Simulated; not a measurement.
**YCo4B under changes of volume**

One of the cells (12.607 Å³/atom); the others are scaled copies at fixed shape and fractional positions:

```
Y Co B
1.0
     4.99235    0.00000    0.00000
    -2.49617    4.32350    0.00000
     0.00000    0.00000    3.50456
Y Co B
1 4 1
Direct
  0.66667 0.33333 0.00000
  0.33333 0.66667 0.00000
  0.15770 0.31541 0.50000
  0.15770 0.84230 0.50000
  0.68459 0.84230 0.50000
  0.00000 0.00000 0.00000
```

The cell comes from a database or a generator and needn't be the stable form of this composition.

| Item | Value |
| --- | --- |
| Program | unnamed code |
| Functional | PBE |
| Potentials or basis | built-in PAW |
| Cutoff | 420 eV (not typed: the program's choice for these potentials) |
| k mesh | 6 × 6 × 8 |
| Occupations | fermi-dirac, width 0.05 eV |
| Spin | collinear spin, ferromagnetic start |
| Starting moments | [0.0, 2.0, 2.0, 2.0, 2.0, 0.0] μB |

| volume (Å³/atom) | energy over the lowest point (meV/atom) | pressure (GPa) | moment (μB per cell) | largest force (eV/Å) |
| --- | --- | --- | --- | --- |
| 11.851 | 21.52 | 10.9 | 3.97 | 0.116 |
| 12.103 | ? | ? | ? | ? |
| 12.355 | 1.02 | 2.5 | 4.13 | 0.045 |
| 12.607 | 0.00 | -1.0 | 4.20 | 0.010 |
| 12.859 | 4.27 | -4.2 | 4.28 | 0.024 |
| 13.112 | 13.19 | -7.0 | 4.37 | 0.056 |
| 13.364 | 26.26 | -9.5 | 4.45 | 0.086 |

Problem. What does the run at 12.103 Å³/atom give?

Solution. Energy over the lowest point 7.95 meV/atom; pressure 6.5 GPa; moment 4.05 μB per cell; largest force 0.080 eV/Å.

Worked out: A Birch-Murnaghan fit of order 3 (a polynomial in V^(-2/3)) to the other rows has its minimum at 12.53 Å³/atom with B0 = V·E''(V) = 172 GPa and B' = 4.9 at fixed shape and positions, which overstates the stiffness. It gives 7.94 meV/atom at 12.103 Å³/atom, against the run's 7.95, and -dE/dV = 6.4 GPa, against 6.5. A straight line through the other rows of the moment, of slope 0.317 μB per Å³/atom, gives 4.05 μB, against the run's 4.05.

Energies are extrapolated to zero smearing.

Run times: 7 timed runs behind this (PBE single point; inputs of 6 atoms) took 16 to 20 s of wall time each (median 19 s), on 2 threads of Intel Xeon Platinum 8488C (Sapphire Rapids). Launch command: `dft run input.yaml --threads 2 --pin off --max-ram 5120MiB --backend cpu --events-out ev --progress --plain --runs-dir out`. The hosts were shared, so the times are rough. The program was a development build.
